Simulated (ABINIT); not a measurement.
Mg3Sb2:

```
Sb Mg
1.0
     4.58200    0.00000    0.00000
    -2.29100    3.96813    0.00000
     0.00000    0.00000    7.24400
Sb Mg
2 3
Direct
  0.66667 0.33333 0.76500
  0.33333 0.66667 0.23500
  0.00000 0.00000 0.00000
  0.66667 0.33333 0.37000
  0.33333 0.66667 0.63000
```

| Item | Value |
| --- | --- |
| Program | ABINIT 10.8.3 (patched build) |
| Task | relaxation of cell and atoms |
| Functional | LDA |
| Potentials or basis | JTH PAW LDA v2.0 |
| Cutoff | 517 eV |
| k mesh | 7 × 7 × 4 |
| Occupations | fermi-dirac, width 0.05 eV |
| Spin | no spin polarisation |

At the start: pressure -1.9 GPa; volume 26.34 Å³/atom.

**Question.** How do energy, volume and symmetry change on relaxing?

**Answer.** Over 11 steps the energy falls by 14.6 meV/atom and the volume is 24.95 Å³/atom (-5.3 %); space group P-3m1 (No. 164, to 0.05 Å).

The path:
```tsv
step	energy change (eV)	largest force (eV/Å)	pressure (GPa)	volume (Å³)
1	0.0000	0.3512	-1.90	131.71
2	-0.0119	0.3430	-1.69	130.94
3	-0.0626	0.2371	0.55	124.11
4	-0.0643	0.2232	0.36	124.56
5	-0.0696	0.1276	-0.10	125.48
6	-0.0721	0.0386	-0.20	125.51
7	-0.0727	0.0160	-0.11	125.17
8	-0.0729	0.0171	-0.05	124.99
9	-0.0730	0.0149	0.02	124.82
10	-0.0731	0.0083	0.05	124.72
11	-0.0732	0.0013	0.04	124.75
```

Final structure:
```yaml
crystal:
  lattice:
    - [4.50083, 0.00000, 0.00000]
    - [-2.25042, 3.89784, 0.00000]
    - [0.00000, 0.00000, 7.11068]
  atoms:
    - { symbol: Sb, position: [0.66667, 0.33333, 0.77556] }
    - { symbol: Sb, position: [0.33333, 0.66667, 0.22444] }
    - { symbol: Mg, position: [0.00000, 0.00000, 0.00000] }
    - { symbol: Mg, position: [0.66667, 0.33333, 0.36744] }
    - { symbol: Mg, position: [0.33333, 0.66667, 0.63256] }
```

Run time: the LDA cell relaxation behind this (5 atoms in its input) took 8.5 min of wall time on 4 MPI ranks of Arm Neoverse V1. The command was `mpirun --bind-to none -np 4 abinit run.abi > log 2>&1`. The host was shared with other jobs, which can slow a run.
